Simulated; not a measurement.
## Li3Sb: elastic constants from stress and strain

```xyz
4
Lattice="0.0000 3.2795 3.2795 3.2795 0.0000 3.2795 3.2795 3.2795 0.0000" Properties=species:S:1:pos:R:3 pbc="T T T"
Li    3.2795    3.2795    3.2795
Li    1.6398    1.6398    1.6398
Li    4.9192    4.9192    4.9192
Sb    0.0000    0.0000    0.0000
```

Atom numbers follow the list: Li1, Li2, Li3, Sb4.

The geometry is COD entry 1011380, unchecked; take it as a test cell. It is an old determination, and later ones may differ.

Spin–orbit coupling is left out, though it moves levels of the heavy atoms by tenths of an eV or more.

Level of theory: DFT, LDA, all-electron LAPW, scalar-relativistic.

Settings: a Γ-centred 11×11×11 k mesh, Fermi–Dirac smearing of 0.08 eV, basis error target 0.5 meV/atom, no spin polarisation.

The unstrained cell is at -2.59 GPa. Large strains and very small stresses are left out. Each strain is applied once, with fractional coordinates held (clamped ions), and σ below is the change of stress, positive in tension. One finite strain gives stress–strain coefficients at this pressure with an error of the order of the strain times third-order constants, a few per cent for each per cent of strain.

(1) With equal xy, yz and zx engineering shear strains of -1 %, the run gives σxy = -0.46 GPa and γxy = 2εxy = -0.0100. Which stiffness follows?

(2) With equal xy, yz and zx engineering shear strains of +1 %, the run gives σxy = 0.45 GPa and γxy = 2εxy = 0.0100. Which stiffness follows?

Answers

(1) C44 (clamped ions) = σxy/γxy = 46 GPa.

(2) C44 (clamped ions) = σxy/γxy = 45 GPa.

Run times: 3 timed runs behind this (inputs of 4 atoms) took 12 to 33 s of wall time each, on one thread of Arm Neoverse V2 or Intel Xeon 6975P-C (Granite Rapids). Launch command: `dft run input.yaml --threads 1 --pin off --max-ram 4096MiB --backend cpu --events-out ev --progress --plain --runs-dir out`. The hosts were shared, and the program was a development build.
